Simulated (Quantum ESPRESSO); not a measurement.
ZrGeSe:

```xyz
6
Lattice="3.6900 0.0000 0.0000 0.0000 3.6900 0.0000 0.0000 0.0000 8.2400" Properties=species:S:1:pos:R:3 pbc="T T T"
Zr    1.8450    0.0000    6.0317
Zr    0.0000    1.8450    2.2083
Se    1.8450    0.0000    3.1477
Se    0.0000    1.8450    5.0923
Ge    1.8450    1.8450    0.0000
Ge    0.0000    0.0000    0.0000
```

| Quantity | Value |
| --- | --- |
| Program | Quantum ESPRESSO 7.5 |
| Task | single point |
| Functional | PBE |
| Potentials or basis | SSSP 1.3 efficiency PBE |
| Cutoff | 748 eV |
| Density cutoff | 5987 eV |
| k mesh | 7 × 7 × 4 |
| Occupations | fermi-dirac, width 0.05 eV |
| Spin | no spin polarisation |

On this cell: pressure 4.3 GPa; largest force 0.459 eV/Å; band gap on the k mesh none (metal or under the smearing width).

The same run follows on a disturbed copy (atoms moved at random, drawn with an rms of 0.05 Å):

```
CELL_PARAMETERS angstrom
3.69000 0.00000 0.00000
0.00000 3.69000 0.00000
0.00000 0.00000 8.24000
ATOMIC_POSITIONS crystal
Zr 0.50767 0.00408 0.73109
Zr 0.99086 0.48894 0.26524
Se 0.50095 0.00030 0.37548
Se 0.99831 0.50547 0.62299
Ge 0.49574 0.49863 0.99875
Ge 0.00486 0.00180 0.99296
```

Q: What does the disturbed cell give?

A: The energy (extrapolated to zero smearing) moves by +6.2 meV/atom; pressure 4.6 GPa; largest force 0.715 eV/Å; band gap on the k mesh none (metal or under the smearing width).

Forces in eV/Å, atoms in the order of the input:
```
Zr  -0.254 -0.033  0.347
Zr   0.285  0.382 -0.533
Se  -0.234 -0.221  0.292
Se   0.224 -0.077 -0.464
Ge   0.085  0.105  0.015
Ge  -0.105 -0.156  0.343
```

Stress tensor (GPa, compression positive):
```
 5.28  0.07 -0.01
 0.07  4.84  0.21
-0.01  0.21  3.76
```

Of two timed runs behind this (PBE single point; inputs of 6 atoms), the shorter took 3.2 min of wall time and the longer 9.7 min, on one thread of Arm Neoverse V1. Launch command: `OMP_NUM_THREADS=1 pw.x -in pw.in > pw.out`. The hosts were shared with other jobs, which can slow a run.
